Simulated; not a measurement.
Ti₃Zn₂O₈: ¹⁷O NMR of the central transition

Cell: a Materials Project structure (computed, not necessarily an observed phase), atoms as given.

Space group P6_3mc (No. 186); a = 5.9669, c = 9.5532 Å, γ = 120.00°.

| site | Wyckoff | site symmetry | x | y | z |
| --- | --- | --- | --- | --- | --- |
| Ti | 6c | .m. | 0.8373 | 0.1627 | 0.7435 |
| Zn7 | 2b | 3m. | 0.3333 | 0.6667 | 0.5288 |
| Zn9 | 2b | 3m. | 0.3333 | 0.6667 | 0.9177 |
| O11 | 6c | .m. | 0.1629 | 0.3259 | 0.6457 |
| O17 | 6c | .m. | 0.4819 | 0.9639 | 0.3656 |
| O21 | 2a | 3m. | 0.0000 | 0.0000 | 0.8498 |
| O23 | 2b | 3m. | 0.6667 | 0.3333 | 0.6329 |

One atom of each set is listed.

Computed with an electronic-structure code: DFT, r2SCAN, plane waves and PAW, scalar-relativistic, 500 eV cutoff, Γ-centred 5×5×3 k-points, Fermi–Dirac smearing 0.02 eV.

¹⁷O has I = 5/2 and Q = -25.58 mb (Pyykkö 2018); at 28.2 T its Larmor frequency is ν₀ = 162.8 MHz. Only the quadrupole interaction is simulated: positions count from each site's isotropic chemical shift, and J coupling is left out, as are shift anisotropy and dipolar coupling, which fast spinning averages.

Q: Give C_Q, η, the quadrupolar product P_Q = |C_Q|(1 + η²/3)^½, the second-order isotropic shift and the breadth of the pattern (fast magic-angle spinning) for each O site.

A: 

| site | first shell | C_Q (MHz) | η | P_Q (MHz) | δ_QIS (ppm) | breadth (kHz) |
| --- | --- | --- | --- | --- | --- | --- |
| O11 | 2 Ti at 1.92 Å, 1 Zn at 2.09 Å; also 1 Zn at 3.14 Å | -1.78 | 0.85 | 1.98 | -0.889 | 0.326 |
| O17 | 2 Zn at 1.97–2.19 Å, 2 Ti at 2.03 Å | -1.89 | 0.32 | 1.92 | -0.832 | 0.311 |
| O21 | 3 Ti at 1.96 Å | 0.232 | 0.00 | 0.232 | -0.0122 | 0.00426 |
| O23 | 1 Zn at 2.06 Å, 3 Ti at 2.06 Å | -1.23 | 0.00 | 1.23 | -0.343 | 0.120 |

δ_QIS = −(ν_Q²/30ν₀²)[I(I+1) − 3/4](1 + η²/3) × 10⁶ ppm with ν_Q = 3|C_Q|/[2I(2I−1)]; it falls as 1/B₀² in ppm, and the breadth as 1/B₀ in kHz.

An axis of threefold or higher order runs through O21 and O23, so V_zz lies along it and η is zero.

At this cell the r2SCAN pressure is -7 GPa, so with r2SCAN the cell would shrink if it were relaxed. The entry's cell may itself be off. The largest force is 0.5 eV/Å, so the atoms aren't at the calculated equilibrium and relaxing them would move these values.

Hardware: 1 thread of Arm Neoverse V1 (aarch64; 8 cores open to the job, memory cap 2.5 GiB, no GPU), a shared host with a load of 0.5 a core. Wall time 2.4 min, CPU time 2.4 min, peak memory 1.3 GiB.
